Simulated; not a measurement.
# LaNi2P2 (I4/mmm): further runs, part 2 of 2

### Step 3. Relaxation of cell and atoms, PBE, collinear spin, ferromagnetic start, target pressure 10 GPa, at which the enthalpy is minimised

Input file input.yaml:

```yaml
crystal:
  lattice:
    - [-2.0035, 2.0035, 4.816]
    - [2.0035, -2.0035, 4.816]
    - [2.0035, 2.0035, -4.816]
  atoms:
    - { symbol: La, position: [0.0, 0.0, 0.0] }
    - { symbol: Ni, position: [0.25, 0.75, 0.5], spin: 1.0 }
    - { symbol: Ni, position: [0.75, 0.25, 0.5], spin: 1.0 }
    - { symbol: P, position: [0.624, 0.624, 0.0] }
    - { symbol: P, position: [0.376, 0.376, 0.0] }
hamiltonian:
  xc: pbe
  pseudopotentials: { kind: paw }
magnetization:
  spin_polarized: true
kpoints:
  mp_grid: { grid: [9, 9, 9] }
scf:
  occupations: { method: fermi_dirac, width: 0.05 }
output:
  forces: true
  stress: true
  eigenvalues: true
relax:
  f_tol: 0.01
  max_steps: 40
  cell: { stress_tol: 0.05, p_target: 10.0 }
```

Potentials or basis: built-in PAW.

The run is started by

```
> dft run input.yaml --threads 2 --pin off --max-ram 5632MiB --backend cpu --events-out ev --progress --plain --runs-dir out
```

What it wrote:

```text
Warning: RAYON_NUM_THREADS=2 ignored (pool sized by the plan → 2); use --threads N
Engine: dft, aarch64-unknown-linux-gnu
Pseudopotentials: kind: paw
Pseudopotential: La, paw, valence charge 11, recommended cutoff 420 eV (normal), La.paw
Pseudopotential: Ni, paw, valence charge 18, recommended cutoff 420 eV (normal), Ni.paw
Pseudopotential: P, paw, valence charge 5, recommended cutoff 420 eV (normal), P.paw
Functional definition: PBE
  parameter kappa = 0.804
  parameter beta = 0.06672455060314922
  exchange = pbe_x(kappa = kappa, mu = beta*pi^2/3)
  correlation = pbe_c(beta = beta)
Crystal: 5 atoms, lattice volume = 77.326 Å³
Basis set: ecut = 420 eV, 1493 PW (Γ), exchange–correlation on 80×80×80 points (8 copies of the dense FFT grid, shifted against one another)
Bands: 36, of which v1, the nominal top of the filled ones, is band 29 counted from 1 (28 counted from 0)
Symmetry: 16 space group operations
Space group: I4/mmm (ITA 139), of the structure as read, at distance tolerance 4.3e-5 Å
Magnetic group: BNS 139.531 (UNI 1191), of the structure as read, at distance tolerance 4.3e-5 Å
k-points: 75 of 729
Non-local potential: La, projectors of the file, l = 0: 3, l = 1: 2, l = 2: 2, l = 3: 3
Non-local potential: Ni, projectors of the file, l = 0: 3, l = 1: 2, l = 2: 3, l = 3: 1
Non-local potential: P, projectors of the file, l = 0: 2, l = 1: 2, l = 2: 2
PAW form: soft (Blöchl's): semilocal exchange-correlation on the pseudo side does not see the compensation charge
PAW one-centre angular grid: La, 590 points (default); XC on 64 Gauss nodes
PAW one-centre angular grid: Ni, 590 points (default); XC on 64 Gauss nodes
PAW one-centre angular grid: P, 110 points (default); XC on 64 Gauss nodes
Initial density: superposition of atomic densities (chi_scale 0.1, normalization cell, long waves kept (reshape's long-wave potential 0.00 eV rms))
Starting moments: Σ|m| = 2 μB on 2 of 5 sites
Initial wavefunctions: pseudopotential atomic-orbital guess
Functional: x = pbe(κ = 0.804, μ = 0.2195149727645171), c = pbe(β = 0.06672455060314922)
SCF iter   1: F=—  HF=-19448.491078 eV  |F-HF|=—  |Δ(HF+E_count)|=         —  Δρ=9.28e-2 (↑8.93e-2 ↓9.28e-2)  dr2=2.63e1  dr2_m=8.99e-2  M=1.730 μB ∫|m|=2.074 μB  β_m=0.30  ethr=3.10e-3  ⟨swp⟩=6.1  Hψ=20737  notcnv=0
Mixer restart at iter 1: flushing history
preconditioner: auto → Kerker (q_TF=auto, 2.593 Å⁻¹)  [metal: Δε(μ)=0.007 eV  Ē_g=7.067 eV  σ=0.050 eV  W_gap=0.04  n_scr=30 (ndim 8)  ℏωp=26.4 eV  f_vac=0.000  D(μ)=4.03/eV (n_scr^D=32)]
spin=Collinear: Kerker preconditioning applied to the charge; magnetization (m = ρ↑ − ρ↓) channel mixes plain (no charge-response kernel on spin).
SCF iter   2: F=—  HF=-19441.668848 eV  |F-HF|=—  |Δ(HF+E_count)|=    6.82e0  Δρ=4.24e-2 (↑2.02e-2 ↓4.24e-2)  dr2=1.41e0  dr2_m=1.71e-1  M=1.311 μB ∫|m|=1.607 μB  β_m=0.27  ethr=3.10e-3  ⟨swp⟩=4.0  Hψ=15077  notcnv=0
SCF iter   3: F=—  HF=-19442.839715 eV  |F-HF|=—  |Δ(HF+E_count)|=    1.17e0  Δρ=2.73e-2 (↑1.41e-2 ↓2.73e-2)  dr2=5.44e-1  dr2_m=1.96e-1  M=1.186 μB ∫|m|=1.503 μB  β_m=0.50  ethr=2.48e-3  ⟨swp⟩=2.0  Hψ=9226  notcnv=0  defer=203
SCF iter   4: F=—  HF=-19444.742287 eV  |F-HF|=—  |Δ(HF+E_count)|=    1.90e0  Δρ=4.73e-2 (↑6.65e-3 ↓4.73e-2)  dr2=1.31e0  dr2_m=3.79e-1  M=0.633 μB ∫|m|=0.938 μB  β_m=0.39  ethr=9.54e-4  ⟨swp⟩=3.1  Hψ=8682  notcnv=0  defer=204
SCF iter   5: F=—  HF=-19445.502827 eV  |F-HF|=—  |Δ(HF+E_count)|=   7.61e-1  Δρ=2.03e-2 (↑1.33e-2 ↓2.03e-2)  dr2=7.54e-2  dr2_m=1.89e-1  M=0.460 μB ∫|m|=0.677 μB  β_m=0.52  ethr=9.54e-4  ⟨swp⟩=3.4  Hψ=9176  notcnv=0  defer=206
[... 115 lines left out ...]
SCF 7 converged in 10 iterations: F = -19445.784745 eV  dr2 = 2.41e-11
relax step   7: F+E_penalty+E_count = -19445.78474534 eV  Δ(F+E_penalty+E_count) = +1.045e-3 eV  max|allowed force component| = 1.816e-5 eV/Å  Δτ_max = 0.0000 Å  P = +10.008 GPa  Ω = 72.524 Å³  stress off target by 8.66e-3 GPa  SCF on the basis re-selected at this cell (its energy is not comparable with the rows above)  (10 SCF iters)
basis re-selected at this cell: Δ(F+E_penalty+E_count) = +1.045e-3 eV, ΔP = +0.009 GPa vs the last step (what re-selecting the basis moved, of the pressure what is left beyond the Pulay correction that the steps carried, after the strain that the cell walked since its last selection, with what the two solves' SCF thresholds leave and, on support functions, any second-order correction that the steps lacked; it is no measure of the basis error at this ecutwfc). This SCF's stress stands 8.66e-3 GPa from its target on what of the cell is left free (relax.cell.stress_tol is 5.00e-2 GPa) and its largest allowed force component is 1.82e-5 eV/Å (relax.f_tol is 1.00e-2 eV/Å): within both
SCF converged after 10 iterations
Magnetization: 0.0000 μB (28.5000 up, 28.5000 down)
Absolute magnetization: 0.0000 μB (∫|ρ↑−ρ↓|, with the PAW one-centre terms)
Spin contamination: 0.0000 ħ² per cell (⟨S²⟩ above its minimum at these occupations)
Per-site moments (μB) at R_I (Å): [(-1.5818916459743167e-10, 1.2493098393851574), (6.418807355924625e-10, 0.9391118202027895), (6.418807032983602e-10, 0.9391118202027895), (-2.252888118266046e-11, 0.9391118202027895), (-2.2528882893597244e-11, 0.9391118202027897)]
Free energy (F): -19445.784745 eV
Harris-Foulkes:  -19445.784745 eV  (|F-HF|=2.18e-11)
Internal energy: -19445.771203 eV  (E = F + TS)
E sigma→0 (E₀):  -19445.777974 eV
Entropy (-TS):   -0.013542 eV (-2.708 meV/atom)
Fermi energy:    15.982519 eV
--- Per-component energies (eV) ---
  E_band       = -560.203304
  E_kinetic    = 916.795892
  E_local      = -9747.138607  (includes V_loc(G=0)·N_el)
  E_nonlocal   = 1438.837519
  E_hartree    = 4235.126908
  E_xc         = -439.766954
  E_vxc        = -498.489441  (∫ρ·V_xc dr)
  E_paw        = -9820.855961  (= ΣΔE_a)
  E_vpaw       = -1140.462871  (= ΣTr[D̂ρ^β])
  E_aug_tail   = 0.001014  (compensation charges beyond the density's cutoff)
  E_ewald      = -6028.771014
  E_smearing   = -0.013542  (= −TS)
  E_closure    = 0.000000  (closes the sum)
  Σ components = -19445.784745   (vs F -19445.784745, Δ=0.00e0)
--- Forces (eV/Å), atoms counted from 1 ---
  atom   1  La     0.00000000     0.00000000    -0.00000000
  atom   2  Ni    -0.00000000    -0.00000000     0.00000000
  atom   3  Ni     0.00000000     0.00000000    -0.00000000
  atom   4  P     -0.00000000    -0.00000000     0.00001816
  atom   5  P      0.00000000     0.00000000    -0.00001816
  max |Σ_I F_I| component: 4.16e-17 eV/Å
--- Stress (GPa, compression-positive) ---
       10.008339      -0.000000      -0.000000
       -0.000000      10.008339      -0.000000
       -0.000000      -0.000000      10.008661
  P = ⅓ Tr σ = 10.0084 GPa (100.084 kbar)
--- Band table (eV; the first three rows and the last of 150) ---
  k-point 0 ↑: bands = ["-87.4363", "-87.4316", "-47.9213", "-47.9151", "-47.8386", "-47.8386", "-47.8066", "-47.8066", "-15.9433", "-0.0535", "0.2938", "0.2938", "2.4678", "6.1041", "8.5161", "11.7305", "11.7305", "12.0750", "12.0750", "12.6250", "13.2097", "13.7866", "13.9515", "14.2011", "14.2011", "14.3113", "14.7207", "15.0651", "16.0727", "16.0727", "17.8126", "18.7969", "19.0037", "19.0903", "19.0903", "19.1097"]
  k-point 1 ↑: bands = ["-87.4361", "-87.4319", "-47.9210", "-47.9155", "-47.8390", "-47.8345", "-47.8108", "-47.8063", "-15.9307", "-0.0241", "0.0331", "0.2213", "2.8998", "5.9967", "8.7226", "11.2041", "11.5560", "11.7812", "12.1974", "12.7679", "13.3859", "13.7758", "13.8920", "14.1411", "14.1667", "14.1688", "14.7454", "15.1671", "15.5559", "16.5986", "18.2198", "18.7727", "19.0216", "19.0320", "19.0510", "19.0599"]
  k-point 2 ↑: bands = ["-87.4354", "-87.4326", "-47.9200", "-47.9164", "-47.8400", "-47.8242", "-47.8213", "-47.8054", "-15.8992", "-0.3119", "0.0419", "0.0436", "3.5876", "5.8153", "8.9475", "10.5894", "10.6827", "11.9345", "12.3956", "12.9562", "13.5802", "13.6894", "13.7257", "13.9567", "14.0241", "14.1464", "14.8208", "15.2433", "15.2552", "17.7222", "18.4300", "18.7740", "18.7864", "18.8691", "18.9284", "18.9702"]
  k-point 74 ↓: bands = ["-87.4362", "-87.4317", "-47.9212", "-47.9153", "-47.8377", "-47.8376", "-47.8076", "-47.8076", "-15.9306", "-0.4398", "0.1201", "0.3045", "3.6694", "4.8700", "10.2614", "11.5374", "11.5896", "11.6594", "11.8349", "12.6282", "12.6964", "12.9792", "14.3279", "14.3435", "14.5590", "15.1762", "15.4018", "16.2445", "16.9423", "17.3829", "17.8407", "17.8473", "18.0297", "18.5031", "18.8536", "18.9415"]
--- Relaxed structure (6 steps of the walk, 6 accepted, 1 SCFs on fresh bases) ---
  F+E_penalty+E_count = -19445.78474534 eV   max|allowed force component| = 1.816e-5 eV/Å   (the final SCF, on the basis selected at the relaxed cell)
  cell:  # Å, volume = 72.5244 Å³
    - [-1.967339774537095, 1.967339774537095, 4.684523006267091]
    - [1.967339774537095, -1.967339774537095, 4.684523006267091]
    - [1.967339774537095, 1.967339774537095, -4.684523006267091]
  atoms:
    - { symbol: La, position: [9.005001432603848e-20, 9.005001432603849e-20, 2.808747969182159e-35] }
    - { symbol: Ni, position: [0.25000000000000006, 0.75, 0.5] }
    - { symbol: Ni, position: [0.75, 0.25000000000000006, 0.5] }
    - { symbol: P, position: [0.6277138086675682, 0.6277138086675682, -2.2903969577794265e-35] }
    - { symbol: P, position: [0.37228619133243196, 0.37228619133243196, -1.353963324592837e-35] }
```

It took 2.4 min on 2 threads of Arm Neoverse V1, shared host; peak memory 0.65 GiB.

Results:

```
Free energy                                            : -19445.7847 eV
Relaxed volume                                         : 14.50 Å³/atom
Relaxed cell                                           : a = 5.448 Å, b = 5.448 Å, c = 5.448 Å, α = 137.67°, β = 137.67°, γ = 61.41°
Space group after relaxing (to 0.05 Å)                 : I4/mmm (No. 139)
Energy change on relaxing (the enthalpy is what falls) : +21.2 meV/atom
Ionic steps                                            : 7
Pressure after relaxing                                : 10.0 GPa
Band gap on the k mesh                                 : none (metal or under the smearing width)
Net moment                                             : 0.00 μB per cell
Absolute moment                                        : 0.00 μB per cell
```

The path:
| step | energy change (eV) | largest force (eV/Å) | volume (Å³) |
| --- | --- | --- | --- |
| 1 | 0.0000 | 0.6715 | 77.33 |
| 2 | 0.1202 | 0.4498 | 72.51 |
| 3 | 0.1206 | 0.2086 | 72.34 |
| 4 | 0.1087 | 0.0571 | 72.47 |
| 5 | 0.1054 | 0.0034 | 72.51 |
| 6 | 0.1047 | 0.0001 | 72.52 |
| 7 | 0.1058 | 0.0000 | 72.52 |

Final structure:
```cif
data_structure
_symmetry_space_group_name_H-M 'P 1'
_symmetry_Int_Tables_number 1
_cell_length_a 5.4484
_cell_length_b 5.4484
_cell_length_c 5.4484
_cell_angle_alpha 137.667
_cell_angle_beta 137.667
_cell_angle_gamma 61.414
_cell_volume 72.52
loop_
_atom_site_label
_atom_site_type_symbol
_atom_site_fract_x
_atom_site_fract_y
_atom_site_fract_z
_atom_site_occupancy
La1 La 0.00000 0.00000 0.00000 1
Ni1 Ni 0.25000 0.75000 0.50000 1
Ni2 Ni 0.75000 0.25000 0.50000 1
P1 P 0.62771 0.62771 0.00000 1
P2 P 0.37229 0.37229 0.00000 1
```

Levels at points of the mesh, in eV from the Fermi level:
Spin up:
```
           k point  band 27  band 28  band 29  band 30  band 31  band 32
(0.00, 0.00, 0.00)    -1.26    -0.92     0.09     0.09     1.83     2.81
```
Spin down:
| k point | band 25 | band 26 | band 27 | band 28 | band 29 | band 30 | band 31 | band 32 | band 33 | band 34 |
| --- | --- | --- | --- | --- | --- | --- | --- | --- | --- | --- |
| (0.00, 0.00, 0.00) | -1.78 | -1.67 | -1.26 | -0.92 | 0.09 | 0.09 | 1.83 | 2.81 | 3.02 | 3.11 |

Caveat: the plane-wave basis is chosen anew once the cell has moved, so the energies of steps on either side of that aren't comparable; the starting moments weren't kept. The run has no spin-orbit coupling, so splittings on La are missing.

### Step 4. Relaxation of cell and atoms, PBE, collinear spin, ferromagnetic start, target pressure 20 GPa, at which the enthalpy is minimised

Changes to input.yaml since step 3:

```diff
@@ -24,2 +24,6 @@
   eigenvalues: true
+  write_density: true
+  write_potential: true
+  elf: true
+  volumetric_format: npy
 relax:
@@ -27,2 +31,2 @@
   max_steps: 40
-  cell: { stress_tol: 0.05, p_target: 10.0 }
+  cell: { stress_tol: 0.05, p_target: 20.0 }
```

The run is started by

```
> dft run input.yaml --threads 2 --pin off --max-ram 5632MiB --backend cpu --events-out ev --progress --plain --runs-dir out
```

It took 2.3 min on 2 threads of Arm Neoverse V1, shared host; peak memory 0.65 GiB.

It converged, with:

| Quantity | Value |
| --- | --- |
| Free energy | -19445.4519 eV |
| Relaxed volume | 13.78 Å³/atom |
| Relaxed cell | a = 5.348 Å, b = 5.348 Å, c = 5.348 Å, α = 137.54°, β = 137.54°, γ = 61.62° |
| Space group after relaxing (to 0.05 Å) | I4/mmm (No. 139) |
| Energy change on relaxing (the enthalpy is what falls) | +87.7 meV/atom |
| Ionic steps | 6 |
| Pressure after relaxing | 20.0 GPa |
| Largest force after relaxing | 0.003 eV/Å |
| Band gap on the k mesh | none (metal or under the smearing width) |
| Net moment | 0.00 μB per cell |
| Absolute moment | 0.00 μB per cell |

Forces on the atoms (eV/Å):
```
La   0.000  0.000  0.000
Ni   0.000  0.000  0.000
Ni   0.000  0.000  0.000
P    0.000  0.000  0.003
P    0.000  0.000 -0.003
```

The path:
```tsv
step	energy change (eV)	largest force (eV/Å)	volume (Å³)
1	0.0000	0.6715	77.33
2	0.6322	0.5963	67.68
3	0.4217	0.2663	69.07
4	0.4268	0.0926	69.00
5	0.4365	0.0031	68.91
6	0.4386	0.0031	68.91
```

Final structure:
```cif
data_structure
_symmetry_space_group_name_H-M 'P 1'
_symmetry_Int_Tables_number 1
_cell_length_a 5.3478
_cell_length_b 5.3478
_cell_length_c 5.3478
_cell_angle_alpha 137.535
_cell_angle_beta 137.535
_cell_angle_gamma 61.615
_cell_volume 68.91
loop_
_atom_site_label
_atom_site_type_symbol
_atom_site_fract_x
_atom_site_fract_y
_atom_site_fract_z
_atom_site_occupancy
La1 La 0.00000 0.00000 0.00000 1
Ni1 Ni 0.25000 0.75000 0.50000 1
Ni2 Ni 0.75000 0.25000 0.50000 1
P1 P 0.62599 0.62599 0.00000 1
P2 P 0.37401 0.37401 0.00000 1
```

Levels at points of the mesh, in eV from the Fermi level:
Spin up:
| k point | band 25 | band 26 | band 27 | band 28 | band 29 | band 30 | band 31 | band 32 | band 33 | band 34 |
| --- | --- | --- | --- | --- | --- | --- | --- | --- | --- | --- |
| (0.00, 0.00, 0.00) | -1.90 | -1.80 | -1.42 | -0.97 | 0.02 | 0.02 | 1.94 | 3.00 | 3.16 | 3.27 |
Spin down:
| k point | band 25 | band 26 | band 27 | band 28 | band 29 | band 30 | band 31 | band 32 | band 33 | band 34 |
| --- | --- | --- | --- | --- | --- | --- | --- | --- | --- | --- |
| (0.00, 0.00, 0.00) | -1.90 | -1.80 | -1.42 | -0.97 | 0.02 | 0.02 | 1.94 | 3.00 | 3.16 | 3.27 |

Caveat: the plane-wave basis is chosen anew once the cell has moved, so the energies of steps on either side of that aren't comparable; the starting moments weren't kept.

### Step 5. Relaxation of cell and atoms, PBE, collinear spin, ferromagnetic start, target pressure 30 GPa, at which the enthalpy is minimised

Changes to input.yaml since step 4:

```diff
@@ -24,6 +24,2 @@
   eigenvalues: true
-  write_density: true
-  write_potential: true
-  elf: true
-  volumetric_format: npy
 relax:
@@ -31,2 +27,2 @@
   max_steps: 40
-  cell: { stress_tol: 0.05, p_target: 20.0 }
+  cell: { stress_tol: 0.05, p_target: 30.0 }
```

The run is started by

```
> dft run input.yaml --threads 2 --pin off --max-ram 5632MiB --backend cpu --events-out ev --progress --plain --runs-dir out
```

Run time: 2.2 min. Hardware: 2 threads of Arm Neoverse V1, shared host; peak memory 0.65 GiB.

It converged, with:

```yaml
Free_energy: -19445.0133 eV
Relaxed_volume: 13.22 Å³/atom
Relaxed_cell: a = 5.270 Å, b = 5.270 Å, c = 5.270 Å, α = 137.48°, β = 137.48°, γ = 61.70°
Space_group_after_relaxing_to_0.05_Å: I4/mmm (No. 139)
Energy_change_on_relaxing_the_enthalpy_is_what_falls: +175.4 meV/atom
Ionic_steps: 7
Pressure_after_relaxing: 30.0 GPa
Band_gap_on_the_k_mesh: none (metal or under the smearing width)
Net_moment: 0.00 μB per cell
Absolute_moment: 0.00 μB per cell
```

The path:
```tsv
step	energy change (eV)	largest force (eV/Å)	volume (Å³)
1	0.0000	0.6715	77.33
2	0.7780	0.5659	66.75
3	0.9210	0.2196	65.85
4	0.8762	0.1104	66.08
5	0.8723	0.0081	66.09
6	0.8742	0.0011	66.08
7	0.8772	0.0010	66.08
```

Final structure:
```yaml
crystal:
  lattice:
    - [-1.91088, 1.91088, 4.52436]
    - [1.91088, -1.91088, 4.52436]
    - [1.91088, 1.91088, -4.52436]
  atoms:
    - { symbol: La, position: [0.00000, 0.00000, 0.00000] }
    - { symbol: Ni, position: [0.25000, 0.75000, 0.50000] }
    - { symbol: Ni, position: [0.75000, 0.25000, 0.50000] }
    - { symbol: P, position: [0.62491, 0.62491, 0.00000] }
    - { symbol: P, position: [0.37509, 0.37509, 0.00000] }
```

Levels at points of the mesh, in eV from the Fermi level:
Spin up:
```tsv
k point	band 27	band 28	band 29	band 30	band 31	band 32
(0.00, 0.00, 0.00)	-1.54	-1.01	-0.03	-0.03	2.02	3.15
```
Spin down:
```tsv
k point	band 26	band 27	band 28	band 29	band 30	band 31	band 32	band 33
(0.00, 0.00, 0.00)	-1.93	-1.54	-1.01	-0.03	-0.03	2.02	3.15	3.19
```

Caveat: the plane-wave basis is chosen anew once the cell has moved, so the energies of steps on either side of that aren't comparable; the starting moments weren't kept. Spin-orbit coupling is left out, which matters for the levels of La.

### Step 6. Overview

| cell | target pressure (GPa) | gap on the mesh (eV) | pressure (GPa) | moment (μB) |
| --- | --- | --- | --- | --- |
| relaxed to 5 GPa | 5 | none | 5.0 | 0.00 |
| relaxed to 10 GPa | 10 | none | 10.0 | 0.00 |
| relaxed to 20 GPa | 20 | none | 20.0 | 0.00 |
| relaxed to 30 GPa | 30 | none | 30.0 | 0.00 |

Alike in all rows: task relaxation of cell and atoms; level PBE; potentials or basis built-in PAW; spin collinear, ferromagnetic start; k mesh 9 × 9 × 9; cutoff (eV) 420; smearing fermi-dirac 0.05 eV.

Caveats: the plane-wave basis is chosen anew once the cell has moved, so the energies of steps on either side of that aren't comparable; the starting moments weren't kept.

Total energies depend on the potentials used, so only differences within one code and one set of settings carry meaning.
